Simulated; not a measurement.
# Trial inputs on TaS2

The reference input for the program (plane-wave DFT with PAW):

```yaml
crystal:
  lattice:
    - [3.3828573416, 0.0, 0.0]
    - [-1.6914286708, 2.9296403952, 0.0]
    - [0.0, 0.0, 6.16797857]
  atoms:
    - { symbol: Ta, position: [0.0, 0.0, 0.0] }
    - { symbol: S, position: [0.66666667, 0.33333333, 0.75428212] }
    - { symbol: S, position: [0.33333333, 0.66666667, 0.24571788] }
basis:
  ecutwfc: 420
kpoints:
  mp_grid: { grid: [6, 6, 4] }
hamiltonian:
  xc: pbe
scf:
  occupations: { method: gaussian, width: 0.1 }
output:
  forces: true
  stress: true
  eigenvalues: true
```

Command:

```bash
dft run input.yaml --threads 1 --pin off --max-ram 1331MiB --backend cpu --events-out ev --progress --plain --runs-dir out
```

The run converges in 6 SCF iterations on 24 irreducible k-points: pressure 1.44 GPa, largest force 0.140 eV/Å, no gap.

The inputs are trials, many of them unsound on purpose. Their numbers show the effect of the settings and aren't properties of the material. Each trial's input is given as a difference from the reference's; energies are extrapolated to zero smearing where there is one, and pressure is positive in compression. Charged cells sit in a uniform background, and their pressures hang on that convention.

Trial 1:

```diff
 basis:
-  ecutwfc: 420
+  ecutwfc: 220
 hamiltonian:
+  hubbard: { sites: [{ species: Ta, l: d, u: 3.5, j: 0.54 }] }
```

The run converges in 9 SCF iterations on 24 irreducible k-points: pressure 2.90 GPa (unreliable at so low a cutoff), largest force 0.211 eV/Å (unreliable too), no gap. It warns that the cutoff lies under the recommended one, 420 eV for these potentials; that the count of filled bands differs between k-points. Under a U the state reached may not be the lowest.

Trial 2:

```diff
-basis:
-  ecutwfc: 420
+basis: {}
 kpoints:
-  mp_grid: { grid: [6, 6, 4] }
+  mp_grid: { grid: [4, 1, 5], shift: [0.5, 0.5, 0] }
 hamiltonian:
+  dispersion: none
```

The run converges in 8 SCF iterations on 5 irreducible k-points: pressure -1.28 GPa, largest force 1.727 eV/Å, no gap. It warns that the mesh lowers the symmetry.

Trial 3 (volume scaled):

```diff
 crystal:
   lattice:
-    - [3.3828573416, 0.0, 0.0]
-    - [-1.6914286708, 2.9296403952, 0.0]
-    - [0.0, 0.0, 6.16797857]
+    - [3.2107443116, 0.0, 0.0]
+    - [-1.6053721558, 2.7805861389, 0.0]
+    - [0.0, 0.0, 5.8541641304]
 basis:
+  ecutrho_ratio: 3
```

The run converges in 7 SCF iterations on 24 irreducible k-points: energy 248 meV per atom above the reference, pressure 28.80 GPa, largest force 3.128 eV/Å, no gap. It warns that the density cutoff lies under the recommended one.

Trial 4 (volume scaled):

```diff
 crystal:
   lattice:
-    - [3.3828573416, 0.0, 0.0]
-    - [-1.6914286708, 2.9296403952, 0.0]
-    - [0.0, 0.0, 6.16797857]
+    - [3.2984527072, 0.0, 0.0]
+    - [-1.6492263536, 2.8565438376, 0.0]
+    - [0.0, 0.0, 6.0140832313]
 scf:
+  n_extra_bands: 12
```

The run converges in 7 SCF iterations on 24 irreducible k-points: energy 62.5 meV per atom above the reference, pressure 12.68 GPa, largest force 1.438 eV/Å, no gap.

Trial 5:

```diff
 kpoints:
-  mp_grid: { grid: [6, 6, 4] }
+  mp_grid: { grid: [3, 3, 1], shift: [0.5, 0.5, 0] }
 scf:
+  eigensolver: { real_solve: false }
+  max_iter: 72
```

The run converges in 7 SCF iterations on 4 irreducible k-points: energy 37.3 meV per atom above the reference, pressure 1.35 GPa, largest force 0.317 eV/Å, no gap. It warns that the mesh lowers the symmetry.

Trial 6:

```diff
 kpoints:
-  mp_grid: { grid: [6, 6, 4] }
+  mp_grid: { grid: [2, 2, 1], shift: [0.5, 0.5, 0] }
 hamiltonian:
+  hubbard: { sites: [{ site: 5, l: d, u_eff: 3.0 }] }
 scf:
-  occupations: { method: gaussian, width: 0.1 }
+  occupations: { method: gaussian, width: 0.041 }
+  max_iter: 73
```

The program refuses the input:

```text
Error: invalid value for `hamiltonian.hubbard.sites[].site`: index 5 out of range (n_sites = 3)
```

Next try, with these keys changed back:

```diff
 hamiltonian:
-  hubbard: { sites: [{ site: 5, l: d, u_eff: 3.0 }] }
```

The run converges in 7 SCF iterations on 2 irreducible k-points: energy 121 meV per atom below the reference, pressure 0.14 GPa, largest force 0.688 eV/Å, no gap. It warns that the mesh lowers the symmetry.

Trial 7 (strained):

```diff
 crystal:
   lattice:
-    - [3.3828573416, 0.0, 0.0]
-    - [-1.6914286708, 2.9296403952, 0.0]
-    - [0.0, 0.0, 6.16797857]
+    - [3.2659437622, 0.1967013447, 0.0573935869]
+    - [-1.4626235196, 2.7215451189, -0.0488935139]
+    - [0.1046459777, -0.0425215801, 6.0036274261]
+total_charge: 0.1
 kpoints:
-  mp_grid: { grid: [6, 6, 4] }
+  mp_grid: { grid: [3, 3, 1] }
 scf:
-  occupations: { method: gaussian, width: 0.1 }
+  occupations: { method: tetrahedron_uncorrected }
+  n_extra_bands: 12
```

The run converges in 7 SCF iterations on 5 irreducible k-points: pressure 20.15 GPa (with the neutralising background of the charged cell), largest force 1.640 eV/Å, no gap. It warns that the printed bands weren't solved further after the SCF.

Trial 8:

```diff
 hamiltonian:
-  xc: pbe
+  xc: lda
+  dispersion: d3bjatm
 scf:
-  occupations: { method: gaussian, width: 0.1 }
+  occupations: { method: gaussian, width: 0.17 }
```

The run converges in 6 SCF iterations on 24 irreducible k-points: pressure -8.17 GPa, largest force 0.298 eV/Å, no gap. It warns that the dispersion damping is borrowed from another functional.

Trial 9 (volume scaled):

```diff
 crystal:
   lattice:
-    - [3.3828573416, 0.0, 0.0]
-    - [-1.6914286708, 2.9296403952, 0.0]
-    - [0.0, 0.0, 6.16797857]
+    - [3.5235180292, 0.0, 0.0]
+    - [-1.7617590146, 3.051456124, 0.0]
+    - [0.0, 0.0, 6.4244458162]
   atoms:
-    - { symbol: Ta, position: [0.0, 0.0, 0.0] }
+    - { symbol: Ta, position: [0.0, 0.0, 0.0], spin: 0.5 }
 basis:
-  ecutwfc: 420
+  ecutwfc: "23 Ry"
 kpoints:
-  mp_grid: { grid: [6, 6, 4] }
+  mp_grid: { grid: [1, 5, 2] }
 scf:
-  occupations: { method: gaussian, width: 0.1 }
+  occupations: { method: tetrahedron }
+  lower_state_search: "off"
 output:
+  populations: true
+magnetization:
+  spin_polarized: true
```

The run converges in 18 SCF iterations on 6 irreducible k-points: energy 917 meV per atom above the reference, pressure -5.17 GPa, largest force 2.324 eV/Å, no gap, cell moment 0.00 μB. It warns that the printed bands weren't solved further after the SCF; that the cutoff lies under the recommended one, 420 eV for these potentials; that the starting moments were lost; that the state wasn't tested for a lower one; that the mesh lowers the symmetry; that forces and stress under tetrahedra may miss the energy's slope.

Trial 10:

```diff
 crystal:
   atoms:
-    - { symbol: Ta, position: [0.0, 0.0, 0.0] }
+    - { symbol: Ta, position: [0.0, 0.0, 0.0], spin: 0.1 }
 hamiltonian:
-  xc: pbe
+  xc: lda
 scf:
+  lower_state_search: "off"
 output:
+  populations: true
+magnetization:
+  spin_polarized: true
```

The run converges in 14 SCF iterations on 24 irreducible k-points: pressure -5.35 GPa, largest force 0.309 eV/Å, no gap, cell moment 0.00 μB. It warns that the starting moments were lost.

Wall time of the runs with 3 atoms in the input, where recorded: PBE single point (8 runs), 1.3 to 3.9 s each; LDA+D3(BJ)+ATM single point, 2.9 s; PBE+U single point, 3.6 s; LDA single point, 9.6 s. They ran on one thread (processor not recorded). This isn't a like-for-like benchmark. The program was a development build.
